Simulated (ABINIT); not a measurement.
The system is HfCo.

```xyz
2
Lattice="3.1640 0.0000 0.0000 0.0000 3.1640 0.0000 0.0000 0.0000 3.1640" Properties=species:S:1:pos:R:3 pbc="T T T"
Hf    1.5820    1.5820    1.5820
Co    0.0000    0.0000    0.0000
```

Base run:

* Program: ABINIT 10.8.3 (patched build)
* Functional: PBE
* Potentials or basis: unnamed-code PAW PBE default generated set, frozen core
* Cutoff: 435 eV
* k mesh: 8 × 8 × 8
* Occupations: cold (ABINIT), width 0.2 eV
* Spin: collinear spin, ferromagnetic start
* Starting moments: [0.0, 2.0] μB

Its results: band gap on the k mesh none (metal or under the smearing width); pressure 1.0 GPa; net moment 0.95 μB per cell; site moments Hf -0.08; Co +1.10 μB.

Q: After a change of settings the same cell gave: band gap on the k mesh none (metal or under the smearing width); pressure -0.2 GPa; net moment 0.59 μB per cell; site moments Hf -0.07; Co +0.71 μB. Which change was it?
A. occupations from cold (ABINIT), width 0.2 eV to cold-b (ABINIT), width 0.2 eV
B. occupations from cold (ABINIT), width 0.2 eV to fermi-dirac, width 0.2 eV
C. occupations from cold (ABINIT), width 0.2 eV to methfessel-paxton, width 0.2 eV

A: B.

Caveats: the atomic spheres overlap.

Time and hardware: 5 timed runs behind this (PBE single point; inputs of 2 atoms) took 2.5 to 3.1 min of wall time each (median 2.9 min), on one thread of Arm Neoverse V1. Launch command: `abinit run.abi > log 2>&1`. The hosts were shared with other jobs, which can slow a run.
